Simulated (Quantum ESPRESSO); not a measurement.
Crystal: TiPbO3.

```
Ti Pb O
1.0
     3.96905    0.00000    0.00000
     0.00000    3.96905    0.00000
     0.00000    0.00000    3.96905
Ti Pb O
1 1 3
Direct
  0.50000 0.50000 0.50000
  0.00000 0.00000 0.00000
  0.00000 0.50000 0.50000
  0.50000 0.50000 0.00000
  0.50000 0.00000 0.50000
```

Measurements of this composition are mostly on another form, of space group No. 99.

| Property | Result |
| --- | --- |
| Program | Quantum ESPRESSO 7.5 |
| Task | Hubbard U by linear response |
| Functional | PBEsol |
| Potentials or basis | PseudoDojo 0.4.1 SR PBEsol standard |
| Cutoff | 1143 eV |
| Density cutoff | 4572 eV |
| k mesh | 6 × 6 × 6 |
| Occupations | fermi-dirac, width 0.05 eV |
| Spin | no spin polarisation |
| Hubbard terms | Ti d U = 5 eV |
| Start of the occupations | default |
| Hubbard projectors | ortho-atomic |
| Mixing beta | 0.3 |
| Most SCF iterations | 120 |
| SCF threshold | 1e-09 Ry |
| q mesh | 1 × 1 × 1 |

The first run showed a gap, so the response started from a second, tighter run with fixed occupations.

Question: What Hubbard parameters does linear response give?

Answer: U = 4.34 eV on Ti 3d. The values belong to these projectors, potentials and this ground state, and don't carry over to other codes.

Hubbard U from linear response:
```
site  manifold  U (eV)
   1     Ti-3d    4.34
```
On the first site the bare response is -0.387 and the screened one -0.144 eV⁻¹.

Eigenvalues of the final occupation matrices:
```
   site  spin  trace               eigenvalues
Ti 1 3d  each   1.04  0.15 0.15 0.15 0.29 0.29
```

Caveat: the computed U isn't converged in cell size; spin-orbit coupling is left out, which as a rule narrows the gap of such compounds by several tenths of an eV.

Timing: the Quantum ESPRESSO run behind this (5 atoms in its input) took 4.3 min on one thread of Arm Neoverse V1. The host was shared, so the time is rough.
